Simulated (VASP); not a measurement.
Wanted: an ASE script for a VASP 6.6.1 run.

- Task: density of states
- Functional: PBEsol
- Dispersion: D3(BJ)
- Potentials or basis: VASP PAW PBE potentials, release 64 (As, Sc_sv)
- Cutoff: 520 eV
- k mesh: 8 × 8 × 8
- Occupations: tetrahedron
- Spin: collinear spin, ferromagnetic start
- Starting moments: [0.5, 0.0] μB
- Hubbard terms: Sc d U = 3 eV
- Further INCAR settings: ALGO = Fast; EDIFF = 1.00e-06

The structure of ScAs lies in ScAs.cif:

```cif
data_ScAs
_cell_length_a 3.81141382
_cell_length_b 3.81141382
_cell_length_c 3.81141382
_cell_angle_alpha 60.00000000
_cell_angle_beta 60.00000000
_cell_angle_gamma 60.00000000
_space_group_name_H-M_alt 'P1'
_space_group_name_Hall 'P 1'
_space_group_IT_number 1
loop_
_space_group_symop_operation_xyz
'x,y,z'
loop_
_atom_site_label
_atom_site_type_symbol
_atom_site_symmetry_multiplicity
_atom_site_Wyckoff_symbol
_atom_site_fract_x
_atom_site_fract_y
_atom_site_fract_z
_atom_site_occupancy
As1 As 1 a 0.5000000000 0.5000000000 0.5000000000 1
Sc1 Sc 1 a 0.0000000000 0.0000000000 0.0000000000 1
```

The cell isn't the ideal one: volume scaled by 0.96.

These files were run (other wordings do the same):

run.py

```python
from ase.calculators.vasp import Vasp
from ase.dft.dos import DOS
from ase.io import read

atoms = read('ScAs.cif')
atoms.set_initial_magnetic_moments([0.5, 0.0])
calc = Vasp(
    directory='calc',
    xc='pbesol',
    pp='PBE',
    setups='recommended',
    prec='Accurate',
    encut=520,
    ediff=1e-06,
    ismear=-5,
    sigma=0.05,
    lreal=False,
    lasph=True,
    nelm=100,
    algo='Fast',
    isif=2,
    lwave=False,
    lcharg=False,
    ispin=2,
    lorbit=11,
    lmaxmix=4,
    ldautype=2,
    ldauprint=1,
    ivdw=12,
    ldau_luj={'Sc': {'L': 2, 'U': 3, 'J': 0}},
    kpts=[8, 8, 8],
    gamma=True,
)
atoms.calc = calc

print('energy (eV):', atoms.get_potential_energy())
print('free energy (eV):', atoms.get_potential_energy(force_consistent=True))
print('forces (eV/A):')
print(atoms.get_forces())
print('stress (eV/A^3, Voigt):', atoms.get_stress())
print('Fermi level (eV):', calc.get_fermi_level())
print('moment (muB):', atoms.get_magnetic_moment())
print('site moments (muB):', atoms.get_magnetic_moments())
dos = DOS(calc, width=0.2, window=(-10, 10), npts=301)
print('E - E_F (eV), DOS (1/eV)')
for e, g in zip(dos.get_energies(), dos.get_dos()):
    print(f'{e:8.3f} {g:10.4f}')
```

Potentials or basis: VASP PAW PBE potentials, release 64 (As, Sc_sv).

The run is started by

```sh
$ python run.py
```

It gave:

* Pressure: 2.8 GPa
* Band gap on the k mesh: none (metal or under the smearing width)
* Net moment: 0.00 μB per cell
* Valence electrons inside the program's atomic spheres: As 2.95; Sc 9.31
* Dispersion energy per atom: -0.452 eV

Caveat: the PAW data sets were made with another functional, which shifts forces and pressure a little; pairwise dispersion overbinds metals, which lowers pressure and volume; the U is typed as a test and isn't derived for this compound; tetrahedron occupations give inexact forces and stress in metals.

It took 40 s on 1 thread of Intel(R) Xeon(R) Platinum 8559C (Emerald Rapids), with other jobs on the host, peak memory 0.18 GiB.
